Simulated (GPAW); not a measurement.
Crystal: HfN.

```
CELL_PARAMETERS angstrom
3.13391 0.00000 0.00000
-1.56695 2.71404 0.00000
0.00000 0.00000 5.41677
ATOMIC_POSITIONS crystal
Hf 0.33333 0.66667 0.25000
Hf 0.66667 0.33333 0.75000
N 0.00000 0.00000 0.50000
N 0.00000 0.00000 0.00000
```

The cell comes from a database or a generator and needn't be the stable form of this composition.

```yaml
Program: GPAW 26.7.0
Task: relaxation of cell and atoms
Functional: PBEsol
Dispersion: D3(BJ)
Potentials_or_basis: PAW data sets generated in the run's folder for this functional
Cutoff: 800 eV
Basis: pw
k_mesh: 7 × 7 × 4
Occupations: fermi-dirac, width 0.05 eV
Spin: no spin polarisation
```

At the start: pressure -7.4 GPa; volume 11.52 Å³/atom.

**Question.** Where does the relaxation end?

**Answer.** Over 4 steps the energy falls by 6.0 meV/atom and the volume is 11.22 Å³/atom (-2.6 %); space group P6_3/mmc (No. 194, to 0.05 Å).

The path:
```tsv
step	energy change (eV)	largest force (eV/Å)	pressure (GPa)	volume (Å³)
1	0.0000	0.0000	-7.42	46.07
2	-0.0101	0.0000	-5.87	45.81
3	-0.0240	0.0000	0.19	44.85
4	-0.0241	0.0000	0.01	44.88
```

Final structure:
```
CELL_PARAMETERS angstrom
3.10814 0.00000 0.00000
-1.55407 2.69173 0.00000
0.00000 0.00000 5.36436
ATOMIC_POSITIONS crystal
Hf 0.33333 0.66667 0.25000
Hf 0.66667 0.33333 0.75000
N 0.00000 0.00000 0.50000
N 0.00000 0.00000 0.00000
```

Caveat: the real-space grid changes only in steps as the cell moves; pairwise dispersion overbinds metals, which lowers pressure and volume.

The PBEsol+D3(BJ) cell relaxation behind this (4 atoms in its input) took 2.1 min of wall time on one thread of Arm Neoverse V2. The host was shared with other jobs.
